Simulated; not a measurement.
# MnPd (P4/mmm): spiral at q = 0

Theory: DFT, PBEsol, all-electron LAPW, scalar-relativistic.

Command: `dft run input.yaml --threads 2 --pin off --max-ram 5120MiB --backend cpu --events-out ev --progress --plain --runs-dir out`

```yaml
crystal:
  lattice:
    - [2.877, 0.0, 0.0]
    - [0.0, 2.877, 0.0]
    - [0.0, 0.0, 3.585]
  atoms:
    - { symbol: Mn, position: [0.0, 0.0, 0.0], spin: 3.9, spin_axis: [1.0, 0.0, 0.0] }
    - { symbol: Pd, position: [0.5, 0.5, 0.5], spin: 0.4, spin_axis: [1.0, 0.0, 0.0] }
magnetization:
  noncollinear: true
  spin_spiral: { q: [0.0, 0.0, 0.0] }
kpoints:
  mp_grid: { grid: [12, 12, 7] }
scf:
  occupations: { method: fermi_dirac, width: 0.1 }
  lower_state_search: "off"
hamiltonian:
  xc: pbesol
  pseudopotentials: { kind: all_electron, lapw: { basis_error: 0.001 } }
output:
  eigenvalues: false
```

Log:

```
settings of this run that can trade accuracy for cost: output.eigenvalues: false. Do not mix this run's numbers with those of runs without the same settings; the input reference describes each key
LAPW: plane waves up to 8.287 Å⁻¹, error target 1.0e-3 eV per atom; small_component_spin mean_spin; Mn in spheres of 1.324 Å, 15 of its electrons in bands, Dirac shells []; Pd in spheres of 1.388 Å, 28 of its electrons in bands, Dirac shells [] (how accurate: hamiltonian.pseudopotentials.lapw.basis_error, Limitations)
Engine: dft
Pseudopotentials: kind: all_electron
Pseudopotential: Mn, LAPW, valence charge 15, lapw/all_electron/scalar/gaussian/Mn, Koelling and Harmon's equation, gaussian nucleus
Pseudopotential: Pd, LAPW, valence charge 28, lapw/all_electron/scalar/gaussian/Pd, Koelling and Harmon's equation, gaussian nucleus
Functional definition: PBEsol
  exchange = pbesol_x
  correlation = pbesol_c
Crystal: 2 atoms, lattice volume = 29.674 Å³
Basis set: ecut = 261.6225486397077 eV, 285 PW (Γ), exchange–correlation at level 2
Bands: 52, of which v1, the nominal top of the filled ones, is band 43 counted from 1 (42 counted from 0)
Symmetry: 16 space group operations
k-points: 112 of 1008
Spin spiral: q = (0, 0, 0) of the reciprocal vectors; moments are told in the frame that turns with it, a site's in that at the site
Non-local potential: Mn, projectors of the file, none
Non-local potential: Pd, projectors of the file, none
Initial density: superposition of atomic densities (chi_scale 0.1, normalization cell)
Starting moments: Σ|m| = 4.3 μB on 2 of 2 sites
Initial wavefunctions: plane waves of lowest kinetic energy (no species holds an atomic orbital)
Functional: x = pbesol(κ = 0.804, μ = 0.12345679012345678), c = pbesol(β = 0.046)
iter 1 solved again at ethr=8.64e-2 eV; its pass at ethr=1.00e-1 eV (dr2=3.71e1 eV) is discarded
SCF iter   1: F=—  HF=-168745.580685 eV  |F-HF|=—  |Δ(HF+E_count)|=         —  Δρ=2.49e-1  dr2=3.71e1  dr2_m=9.35e-1  ethr=8.64e-2  |M|=2.01e0 ∫|m|=2.08e0 μB  β_m=0.30  ⟨swp⟩=2.0  Hψ=35830  notcnv=0
preconditioner: auto → Kerker (q_TF=auto, 2.902 Å⁻¹)  [metal: Δε(μ)=0.007 eV  Ē_g=5.968 eV  σ=0.100 eV  W_gap=0.02  n_scr=14 (ndim 8)  ℏωp=28.1 eV  f_vac=0.000  D(μ)=3.49/eV (n_scr^D=40)]
spin=Noncollinear: Kerker preconditioning applied to the charge; magnetization (m_x, m_y, m_z) channels mix plain (no charge-response kernel on spin).
SCF iter   2: F=—  HF=-168756.615455 eV  |F-HF|=—  |Δ(HF+E_count)|=    1.10e1  Δρ=1.96e-1  dr2=2.03e1  dr2_m=6.77e-1  ethr=8.64e-2  |M|=1.54e0 ∫|m|=1.60e0 μB  β_m=0.30  ⟨swp⟩=2.0  Hψ=16919  notcnv=0
iter 3 solved again at ethr=2.74e-3 eV; its pass at ethr=4.71e-2 eV (dr2=1.18e0 eV) is discarded
SCF iter   3: F=—  HF=-168739.189500 eV  |F-HF|=—  |Δ(HF+E_count)|=    1.74e1  Δρ=4.77e-2  dr2=1.18e0  dr2_m=1.20e-1  ethr=2.74e-3  |M|=3.62e0 ∫|m|=3.64e0 μB  β_m=0.30  ⟨swp⟩=2.0  Hψ=28340  notcnv=0
SCF iter   4: F=—  HF=-168738.426937 eV  |F-HF|=—  |Δ(HF+E_count)|=         —  Δρ=4.34e-2  dr2=2.00e-2  dr2_m=1.28e-1  ethr=2.74e-3  |M|=3.97e0 ∫|m|=4.00e0 μB  β_m=1.00  ⟨swp⟩=2.0  Hψ=16902  notcnv=0
the basis was enlarged: its passes take 7.1 MiB over the memory plan, 2 of 2 planned eigensolver slots
SCF iter   5: F=—  HF=-168738.659342 eV  |F-HF|=—  |Δ(HF+E_count)|=   2.32e-1  Δρ=1.57e-2  dr2=3.67e-2  dr2_m=1.67e-2  ethr=4.64e-5  |M|=4.26e0 ∫|m|=4.31e0 μB  β_m=1.00  ⟨swp⟩=3.0  Hψ=17681  notcnv=0
SCF iter   6: F=—  HF=-168738.689813 eV  |F-HF|=—  |Δ(HF+E_count)|=   3.05e-2  Δρ=6.08e-3  dr2=6.87e-3  dr2_m=2.51e-3  ethr=4.64e-5  |M|=4.33e0 ∫|m|=4.40e0 μB  β_m=0.30  ⟨swp⟩=2.3  Hψ=17338  notcnv=0
Mixer restart at iter 6: flushing history
spin-set hold released at iteration 6 (site moments contracting): the magnetisation degrees of freedom join the quasi-Newton model from the next iteration; the mixer history was flushed
SCF iter   7: F=—  HF=-168738.689509 eV  |F-HF|=—  |Δ(HF+E_count)|=   3.04e-4  Δρ=3.51e-3  dr2=5.77e-3  dr2_m=8.37e-4  ethr=1.60e-5  |M|=4.33e0 ∫|m|=4.40e0 μB  β_m=0.33  ⟨swp⟩=2.1  Hψ=17208  notcnv=0
SCF iter   8: F=—  HF=-168738.689165 eV  |F-HF|=—  |Δ(HF+E_count)|=   3.44e-4  Δρ=3.70e-3  dr2=2.68e-3  dr2_m=9.33e-4  ethr=1.34e-5  |M|=4.34e0 ∫|m|=4.41e0 μB  β_m=0.17  ⟨swp⟩=2.0  Hψ=17206  notcnv=0
SCF iter   9: F=—  HF=-168738.688476 eV  |F-HF|=—  |Δ(HF+E_count)|=   6.89e-4  Δρ=1.76e-3  dr2=3.96e-4  dr2_m=2.10e-4  ethr=6.24e-6  |M|=4.34e0 ∫|m|=4.41e0 μB  β_m=0.32  ⟨swp⟩=2.0  Hψ=17163  notcnv=0
SCF iter  10: F=—  HF=-168738.688878 eV  |F-HF|=—  |Δ(HF+E_count)|=   4.02e-4  Δρ=5.07e-4  dr2=1.01e-4  dr2_m=4.73e-8  ethr=9.21e-7  |M|=4.35e0 ∫|m|=4.42e0 μB  β_m=0.52  ⟨swp⟩=2.0  Hψ=17204  notcnv=0
SCF iter  11: F=—  HF=-168738.688852 eV  |F-HF|=—  |Δ(HF+E_count)|=   2.63e-5  Δρ=2.48e-4  dr2=2.18e-5  dr2_m=1.19e-7  ethr=2.35e-7  |M|=4.35e0 ∫|m|=4.42e0 μB  β_m=0.76  ⟨swp⟩=2.0  Hψ=17201  notcnv=0
SCF iter  12: F=—  HF=-168738.688853 eV  |F-HF|=—  |Δ(HF+E_count)|=   7.80e-7  Δρ=1.02e-4  dr2=3.65e-6  dr2_m=1.37e-8  ethr=5.08e-8  |M|=4.35e0 ∫|m|=4.42e0 μB  β_m=0.88  ⟨swp⟩=2.0  Hψ=17201  notcnv=0
SCF iter  13: F=—  HF=-168738.688853 eV  |F-HF|=—  |Δ(HF+E_count)|=   2.12e-7  Δρ=3.29e-5  dr2=6.74e-7  dr2_m=1.46e-9  ethr=8.48e-9  |M|=4.35e0 ∫|m|=4.42e0 μB  β_m=0.80  ⟨swp⟩=2.0  Hψ=17201  notcnv=0
SCF iter  14: F=—  HF=-168738.688852 eV  |F-HF|=—  |Δ(HF+E_count)|=   2.15e-7  Δρ=1.83e-5  dr2=2.19e-7  dr2_m=9.38e-10  ethr=1.57e-9  |M|=4.35e0 ∫|m|=4.42e0 μB  β_m=0.69  ⟨swp⟩=2.0  Hψ=17201  notcnv=0
iter 15 did not close the SCF: its close was put off for a basis of augmented plane waves that was refined there (scf_convergence_deferred on its scf_iter line)
SCF iter  15: F=-168738.688852 eV  HF=-168738.688852 eV  |F-HF|=6.00e-9  |Δ(HF+E_count)|=   5.81e-8  Δρ=3.99e-6  dr2=9.42e-9  dr2_m=1.18e-11  ethr=5.09e-10  |M|=4.35e0 ∫|m|=4.42e0 μB  β_m=0.85  ⟨swp⟩=2.0  Hψ=17201  notcnv=0
SCF iter  16: F=—  HF=-168738.688896 eV  |F-HF|=—  |Δ(HF+E_count)|=         —  Δρ=1.51e-6  dr2=8.16e-10  dr2_m=6.38e-11  ethr=2.19e-11  |M|=4.35e0 ∫|m|=4.42e0 μB  β_m=0.85  ⟨swp⟩=2.0  Hψ=17201  notcnv=0
the basis was enlarged: its passes take 10.2 MiB over the memory plan, 2 of 2 planned eigensolver slots
SCF iter  17: F=-168738.688897 eV  HF=-168738.688897 eV  |F-HF|=2.53e-8  |Δ(HF+E_count)|=   6.08e-7  Δρ=2.31e-6  dr2=2.68e-10  dr2_m=3.63e-10  ethr=1.06e-11 (applied; sched 1.90e-12)  |M|=4.35e0 ∫|m|=4.42e0 μB  ⟨swp⟩=2.1  Hψ=17210  notcnv=0
SCF 1 converged in 17 iterations: F = -168738.688897 eV  dr2 = 2.68e-10
SCF converged after 17 iterations
Magnetization: |M| = 4.3492 μB,  M = (+4.3492, +0.0000, +0.0000) μB
Absolute magnetization: 4.4228 μB (∫|m|)
  site 0: m = (+3.9356, -0.0000, +0.0000) μB, |m| = 3.9356 μB  (R = 1.32 Å)
  site 1: m = (+0.3572, +0.0000, +0.0000) μB, |m| = 0.3572 μB  (R = 1.39 Å)
Free energy (F): -168738.688897 eV
Harris-Foulkes:  -168738.688897 eV  (|F-HF|=2.53e-8)
Internal energy: -168738.653893 eV  (E = F + TS)
E sigma→0 (E₀):  -168738.671395 eV
Entropy (-TS):   -0.035004 eV (-17.502 meV/atom)
Fermi energy:    18.273977 eV
--- Per-component energies (eV) ---
  E_band       = -3429.654701
  E_kinetic    = 175108.187119
  E_xc         = -5249.474504
  E_electrostatic = -338597.366508  (all electrons and nuclei)
  E_smearing   = -0.035004  (= −TS)
  E_closure    = 0.000000  (closes the sum)
  E_atoms      = -168724.008830  (free atoms, spherical and without spin; not in F)
  Σ components = -168738.688897   (vs F -168738.688897, Δ=0.00e0)
  Basis errors (estimates in eV, not in F): energy 2.5e-4 per atom: plane waves 2.1e-4 (1.1e-4 summed), levels above the bands 7.1e-27, relativity 1.5e-8, radial functions 4.2e-5, core shells 4.2e-8; eigenvalues (radial functions only) 1.4e-6; not estimated: angular momenta, meshes, grids; target (lapw.basis_error) 1.0e-3; muffin-tin radii Mn 1.324 Å, Pd 1.388 Å
settings of this run that can trade accuracy for cost: output.eigenvalues: false. Do not mix this run's numbers with those of runs without the same settings; the input reference describes each key
```

Site moments (μB): Mn1 3.94, Pd2 0.36. Cell moment 4.35 μB in the turning frame.

The runs typed with the search for lower states off end where their start leads. None of this fixes the real material's magnetic order: only patterns that fit the cell were computed, without spin fluctuations and on one mesh and smearing, with a functional that can overstate moments.

It took 4.4 min on 2 threads of Arm Neoverse V2, with other jobs on the host, peak memory 1 GiB.
